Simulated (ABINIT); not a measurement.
# CdCl2 (R-3m) in ABINIT: reference runs, part 2 of 2

ABINIT 10.8.3 (patched build). Earlier steps stand in the parts before.

## (3) Single point, PBE

run.py

```python
import json, os
import numpy as np
from ase.units import GPa
from ase.calculators.abinit import Abinit, AbinitProfile
from ase.io import read

atoms = read('POSCAR')

profile = AbinitProfile(command='abinit', pp_paths=[os.path.abspath('pseudos')])
params = dict(
    pps='pawxml', xc='PBE',
    ecut=680.2847,
    pawecutdg=1278.9352,
    kptopt=1,
    ngkpt=[8, 8, 8],
    nshiftk=1,
    shiftk=[0.0, 0.0, 0.0],
    ixc=11,
    nband=17,
    occopt=3,
    tsmear=0.05,
    nstep=100,
    tolvrs=1e-09,
    prtwf=0,
    prtden=0,
)

atoms.calc = Abinit(profile=profile, directory='run', **params)
energy = atoms.get_potential_energy()
forces = atoms.get_forces()
stress = atoms.get_stress()
print(f'energy {energy:.6f} eV')
print('forces (eV/A)')
print(np.round(forces, 5))
print('stress (GPa, Voigt, tension positive)', np.round(stress / GPa, 4))
json.dump(dict(energy=energy, forces=forces.tolist(), stress=stress.tolist(), cell=atoms.cell.tolist(), frac=atoms.get_scaled_positions(wrap=False).tolist()), open('results.json', 'w'))
```

POSCAR

```
CdCl2
1.0
    1.9250000000      1.1113992682      5.8200000000
   -1.9250000000      1.1113992682      5.8200000000
    0.0000000000     -2.2227985364      5.8200000000
Cd Cl
1 2
Direct
    0.0000000000      0.0000000000      0.0000000000
    0.7500000000      0.7500000000      0.7500000000
    0.2500000000      0.2500000000      0.2500000000
```

Potentials or basis: JTH PAW PBE v2.0.

On the command line:

```bash
python run.py
```

It took 7.7 min on 1 thread of Arm Neoverse V1, shared host; peak memory 0.34 GiB.

The run converged. Its results:

| Item | Value |
| --- | --- |
| Free energy | -2120.3051 eV |
| Pressure | 1.4 GPa |
| Largest force | 0.070 eV/Å |
| Band gap on the k mesh | 3.40 eV, indirect (least direct gap 3.61 eV) |
| Valence electrons inside the program's atomic spheres | Cd 10.31; Cl 4.34 |

Forces in eV/Å, atoms in the order of the input:
```
Cd   0.000  0.000  0.000
Cl   0.000  0.000 -0.070
Cl   0.000  0.000  0.070
```

Stress tensor (GPa, compression positive):
```
1.45 0.00 0.00
0.00 1.45 0.00
0.00 0.00 1.25
```

Levels at points of the mesh, in eV from the valence-band top:
| k point | band 9 | band 10 | band 11 | band 12 | band 13 | band 14 | band 15 | band 16 | band 17 |
| --- | --- | --- | --- | --- | --- | --- | --- | --- | --- |
| (0.00, 0.00, 0.00) | -0.64 | -0.64 | -0.23 | -0.23 | -0.21 | 3.40 | 6.17 | 9.01 | 9.01 |
| (0.50, 0.00, 0.00) | -2.57 | -1.57 | -1.41 | -0.69 | -0.37 | 4.92 | 7.36 | 9.11 | 9.80 |
| (0.50, 0.50, 0.00) | -2.89 | -1.62 | -1.16 | -0.09 | 0.00 | 4.37 | 6.55 | 8.91 | 9.37 |
| (0.50, 0.50, 0.50) | -1.37 | -0.77 | -0.77 | -0.10 | -0.10 | 4.53 | 6.22 | 9.33 | 9.33 |

Caveat: the cell's inner coordinates are idealised or old, which leaves forces on the atoms. A k mesh can miss the band edges.

## (4) Single point, PBE (atoms moved at random, drawn with an rms of 0.05 Å)

run.abi

```
# Pseudopotentials
pp_dirpath "./"
pseudos "Cd.GGA_PBE-JTH.xml, Cl.GGA_PBE-JTH.xml"

# Structure
acell 3*1.0
rprim
     3.6377227899     2.1002402320    10.9982060453
    -3.6377227899     2.1002402320    10.9982060453
     0.0000000000    -4.2004804640    10.9982060453
ntypat 2
znucl 48 17
natom 3
typat 1 2 2
xred
     0.0026410000    -0.0006360000     0.0023810000
     0.7544490000     0.7379990000     0.7547880000
     0.2393880000     0.2491160000     0.2585390000
chkprim 0
chksymtnons 0
tolsym 1.0e-6

# Plane-wave basis
ecut 25.0
pawecutdg 47.0

# k points
kptopt 1
ngkpt 8 8 8
nshiftk 1
shiftk 0.0 0.0 0.0

# Exchange and correlation
ixc 11

# Bands and occupations
nband 17
occopt 3
tsmear 0.00183747

# SCF cycle
nstep 100
tolvrs 1.0e-9

# Output
iomode 3
prtwf 0
prtden 0
prteig 0
prtebands 0
```

Potentials or basis: JTH PAW PBE v2.0.

On the command line:

```bash
abinit run.abi > log 2>&1
```

run.abo:

```text
.Version 10.8.3 of ABINIT
 Symmetries : space group P1 (#  1); Bravais aP (primitive triclinic)
================================================================================
 Values of the parameters that define the memory need of the present run
     intxc =       0    ionmov =       0      iscf =      17    lmnmax =      18
     lnmax =       6     mgfft =      54  mpssoang =       3    mqgrid =    3001
     natom =       3  nloc_mem =       2    nspden =       1   nspinor =       1
    nsppol =       1      nsym =       1    n1xccc =       1    ntypat =       2
    occopt =       3   xclevel =       2
       mpw =        3023          nfft =      157464          nkpt =         260
 PAW method is used; the additional fine FFT grid is defined by:
   mgfftf=        75    nfftf =    421875
================================================================================
================================================================================

--------------------------------------------------------------------------------
------------- Echo of variables that govern the present computation ------------
--------------------------------------------------------------------------------
 -outvars: echo values of preprocessed input variables --------
            acell      1.0000000000E+00  1.0000000000E+00  1.0000000000E+00 Bohr
              amu      1.12411000E+02  3.54527000E+01
          chkprim           0
      chksymtnons           0
             ecut      2.50000000E+01 Hartree
                       outvar_i_n : Printing only first  50 k-points.
              ixc          11
                       outvar_i_n : Printing only first  50 k-points.
         kptrlatt        8    0    0      0    8    0      0    0    8
[... 249 lines left out ...]
Total energy        : -6.51779747136363E+03
Total energy DC     : -6.51779746142698E+03
Total energy (eV)   : -1.77358304466354E+05
Total energy DC (eV): -1.77358304195964E+05
...

 Cartesian components of stress tensor (hartree/bohr^3)
  sigma(1 1)= -5.17761337E-05  sigma(3 2)=  1.43824221E-06
  sigma(2 2)= -5.04996096E-05  sigma(3 1)=  8.78296418E-06
  sigma(3 3)= -4.21732898E-05  sigma(2 1)=  1.98783252E-06

-Cartesian components of stress tensor (GPa)         [Pressure=  1.4166E+00 GPa]
- sigma(1 1)= -1.52330644E+00  sigma(3 2)=  4.23145466E-02
- sigma(2 2)= -1.48574981E+00  sigma(3 1)=  2.58403728E-01
- sigma(3 3)= -1.24078102E+00  sigma(2 1)=  5.84840518E-02

== END DATASET(S) ==============================================================
================================================================================

 -outvars: echo values of variables after computation  --------
            acell      1.0000000000E+00  1.0000000000E+00  1.0000000000E+00 Bohr
           etotal     -7.7919478241E+01
            fcart      3.8260513612E-04 -1.4061689526E-03 -5.2499555496E-03
                      -1.1630208313E-03  5.7769373723E-04  1.1171033483E-03
                       7.8041569515E-04  8.2847521537E-04  4.1328522013E-03
            rprim      3.6377227899E+00  2.1002402320E+00  1.0998206045E+01
                      -3.6377227899E+00  2.1002402320E+00  1.0998206045E+01
                       0.0000000000E+00 -4.2004804640E+00  1.0998206045E+01
           strten     -5.1776133672E-05 -5.0499609639E-05 -4.2173289770E-05
                       1.4382422058E-06  8.7829641844E-06  1.9878325169E-06
           xangst      6.3082249957E-03 -3.0641277803E-03  2.5526519983E-02
                       3.1666249978E-02 -1.9036046653E-02  1.3078913511E+01
                      -1.8726399987E-02 -3.1757122668E-02  4.3477902570E+00
             xred      2.6410000000E-03 -6.3600000000E-04  2.3810000000E-03
                       7.5444900000E-01  7.3799900000E-01  7.5478800000E-01
                       2.3938800000E-01  2.4911600000E-01  2.5853900000E-01
 Calculation completed.
```

Run time: 28 min. Hardware: 1 thread of Arm Neoverse V1, shared host; peak memory 0.65 GiB.

What came out:

| Property | Result |
| --- | --- |
| Free energy | -2120.2970 eV |
| Pressure | 1.4 GPa |
| Largest force | 0.280 eV/Å |
| Band gap on the k mesh | 3.39 eV, indirect (least direct gap 3.59 eV) |
| Valence electrons inside the program's atomic spheres | Cd 10.31; Cl 4.35, 4.34 |

Forces on the atoms (eV/Å):
```
Cd   0.020 -0.072 -0.270
Cl  -0.060  0.030  0.057
Cl   0.040  0.043  0.213
```

Stress tensor (GPa, compression positive):
```
 1.52 -0.06 -0.26
-0.06  1.49 -0.04
-0.26 -0.04  1.24
```

Caveat: the cell's inner coordinates are idealised or old, which leaves forces on the atoms.
